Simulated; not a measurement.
Al2HgS4, a database entry at a rescaled volume

```yaml
crystal:
  lattice:
    - [0.00000, 5.54670, 0.00000]
    - [5.54670, 0.00000, 0.00000]
    - [2.77335, 2.77335, -5.18488]
  atoms:
    - { symbol: Al, position: [0.50000, 0.50000, 0.00000] }
    - { symbol: Hg, position: [0.00000, 0.00000, 0.00000] }
    - { symbol: Al, position: [0.75000, 0.25000, 0.50000] }
    - { symbol: S, position: [0.39700, 0.41700, 0.72600] }
    - { symbol: S, position: [0.58300, 0.12300, 0.27400] }
    - { symbol: S, position: [0.87700, 0.85700, 0.72600] }
    - { symbol: S, position: [0.14300, 0.60300, 0.27400] }
```

Method: r2SCAN, no spin polarisation; PAW, plane waves to 500 eV, 5×5×5 Γ-centred mesh, gaussian occupations (width 0.0239 eV), atoms fixed.

**Question.** Is it stable against the elements?

**Answer.** -0.95 eV an atom against the elements' usual phases (free molecules for gases, crystals otherwise, with no correction for O₂ or N₂), so it is bound against them; other compounds may still compete. Relaxing would lower it.

**Question.** Which orbitals make up the band edges?

**Answer.** Within 0.7 eV of the edges, the states project mainly on S p (88 %) below the gap and on Hg s (43 %) and S p (29 %) above it.

**Question.** How is the charge shared?

**Answer.** Bader charges in e: Al +2.28 to +2.32, Hg +0.59, S -1.30. In the mean Al gives up most and S takes most.

**Question.** What is the band gap?

**Answer.** The gap is 2.54 eV, direct at the points sampled.

**Question.** What does the stress say?

**Answer.** The pressure is -3.1 GPa (compression positive), so with the atoms held at these fractions the cell would first shrink; the forces are large, so a full relaxation may end otherwise. The principal stresses -3.4, -3.4, -2.3 GPa differ, so its shape would change too.

**Question.** Where is the largest force?

**Answer.** The largest is on S7 (and as large on other atoms): 0.96 eV/Å, components (-0.84, -0.43, -0.14). It makes 80° with the line to a nearest neighbour, Al1 at 2.30 Å.

Origin: a database entry at a rescaled volume. Caveats: no spin-orbit coupling, which can shift this gap by tenths of an eV.

The run behind this (7 atoms in its input) took 75 s of wall time on one thread (processor not recorded). The program was a development build.
